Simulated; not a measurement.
# Bands of Zr₂Au

```yaml
crystal:
  lattice:
    - [-1.63600, 1.63600, 5.75000]
    - [1.63600, -1.63600, 5.75000]
    - [1.63600, 1.63600, -5.75000]
  atoms:
    - { symbol: Zr, position: [0.34000, 0.34000, 0.00000] }
    - { symbol: Zr, position: [0.66000, 0.66000, 0.00000] }
    - { symbol: Au, position: [0.00000, 0.00000, 0.00000] }
```

Atom numbers follow the list: Zr1, Zr2, Au3.

The cell is COD entry 1510330, as deposited and not checked against the literature; nothing was relaxed.

Spin polarisation is left out, and whether a magnetic state lies lower isn't shown here.

No spin–orbit coupling, which matters for the heavy atoms here.

Method: DFT, PBEsol, all-electron LAPW, scalar-relativistic.

Numerical set-up: a Γ-centred 17×17×17 k mesh, Fermi–Dirac smearing of 0.05 eV, basis error target 0.5 meV/atom, no spin polarisation.

Points in fractions of the reciprocal vectors of this cell: Γ (0, 0, 0), X (0, 0, 0.5), P (0.25, 0.25, 0.25), N (0, 0.5, 0), M (0.5, 0.5, -0.5), S (0.27, 0.73, -0.27), S0 (-0.27, 0.27, 0.27). The path runs Γ–X–P–N–Γ–M–S–S0–Γ. Energies are in eV from the Fermi level; (×n) counts levels within 4 meV of each other, which need not be degenerate by symmetry.

(1) List the levels at M between -5 and 5 eV.

(2) List the levels at S0 between -5 and 5 eV.

(3) List the levels at S between -5 and 5 eV.

(4) What is the band gap?

Results:

(1) -4.73, -4.70 (×2), -4.30, -1.49, -0.67, 0.01, 0.82 (×2), 2.91, 3.02, 4.47, 4.48 (×2), 4.73.

(2) -4.85, -4.80, -3.54, -2.19, -1.49, -0.69, -0.12, 0.47, 0.87, 0.99, 1.44, 3.64, 4.08, 4.69.

(3) -4.85, -4.80, -3.54, -2.19, -1.49, -0.69, -0.12, 0.47, 0.87, 0.99, 1.44, 3.64, 4.08, 4.69.

(4) none: with an odd electron count and no spin polarisation the bands can't all be full, a metal in this set-up (in compounds, spin order or a distortion in a larger cell can open a gap).

The run behind this (3 atoms in its input) took 6.7 min on one thread of Intel Xeon Platinum 8259CL (Skylake/Cascade Lake), with a peak memory of 2.6 GiB. Launch command: `dft run input.yaml --threads 1 --pin off --max-ram 4096MiB --backend cpu --events-out ev --progress --plain --runs-dir out`. The host was shared, and the program was a development build.
